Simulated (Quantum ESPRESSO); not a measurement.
SiO2:

```
Si O
1.0
     4.23317    0.00000    0.00000
     0.00000    4.23317    0.00000
     0.00000    0.00000    2.69349
Si O
2 4
Direct
  0.00000 0.00000 0.00000
  0.50000 0.50000 0.50000
  0.80684 0.19316 0.50000
  0.30684 0.30684 0.00000
  0.19316 0.80684 0.50000
  0.69316 0.69316 0.00000
```

The cell comes from a database or a generator and needn't be the stable form of this composition.

Base run:

- Program: Quantum ESPRESSO 7.5
- Functional: WC
- Potentials or basis: GBRV 1.5 PBE
- Cutoff: 612 eV
- Density cutoff: 4898 eV
- k mesh: 4 × 4 × 8, shifted
- Occupations: fermi-dirac, width 0.05 eV
- Spin: no spin polarisation

Its results: pressure -4.8 GPa; electronic dielectric tensor (diagonal) 3.45, 3.45, 3.63.

Question: After a change of settings the same cell gave: pressure 7.1 GPa; electronic dielectric tensor (diagonal) 3.33, 3.33, 3.52. Which change was it?
A. functional from WC to BLYP
B. functional from WC to AM05
C. functional from WC to PBEsol; potentials or basis from GBRV 1.5 PBE to GBRV 1.5 PBEsol
D. functional from WC to LDA; potentials or basis from GBRV 1.5 PBE to GBRV 1.5 LDA

Answer: A.

BLYP binds less tightly than WC, so the same cell stands under more pressure.

Caveats: the potentials were made for another functional, which shifts forces and pressure; the cell is more than 3 GPa from zero pressure, which shifts response properties.

Runs at the PBE level aren't shown here.

Time and hardware: 5 timed runs behind this (inputs of 6 atoms) took 4 to 5 min of wall time each (median 4.5 min), on one thread of Intel Xeon at 2.5 GHz (Skylake/Cascade Lake). The hosts were shared with other jobs.
